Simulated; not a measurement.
**WS2: the effect of functional**

WS2:

```xyz
3
Lattice="1.5468 0.8930 6.0375 -1.5468 0.8930 6.0375 0.0000 -1.7861 6.0375" Properties=species:S:1:pos:R:3 pbc="T T T"
W     0.0000    0.0000    0.0000
S     0.0000    0.0000   10.5234
S     0.0000    0.0000   13.5898
```

Measurements of this composition are mostly on another form, of space group No. 194.

The cell isn't the ideal one: volume scaled by 0.94.

Alike in all runs:

- Program: an electronic-structure code
- Task: single point
- Potentials or basis: all-electron LAPW, scalar-relativistic
- Cutoff: 280 eV (chosen from the basis error)
- Basis error allowed: 0.002 eV/atom
- k mesh: 10 × 10 × 10
- Occupations: fermi-dirac, width 0.05 eV
- Spin: no spin polarisation

Question: One run gave: gap on the mesh 1.11 eV; pressure 15.1 GPa; largest force 1.51 eV/Å. Which functional did it use?
A. r2SCAN
B. LDA
C. PBEsol

Answer: A.

```tsv
functional	gap on the mesh (eV)	pressure (GPa)	largest force (eV/Å)
LDA	0.91	7.8	1.24
PBEsol	0.94	11.2	1.47
r2SCAN	1.11	15.1	1.51
```

Caveats: spin-orbit coupling is left out, which moves the levels of the heavy elements; forces of over 1 eV/Å show positions far from the minimum, so gaps and moduli don't describe the material at rest.

A k mesh can miss the band edges.

Wall-clock times with 3 atoms in the input: LDA single point, 54 s on 2 threads of Arm Neoverse V2; r2SCAN single point, 58 s on 2 threads of Arm Neoverse V2; PBEsol single point, 84 s on 2 threads of Arm Neoverse V1. Each time covers all that its run computed. The hosts were shared with other jobs. The program was a development build.
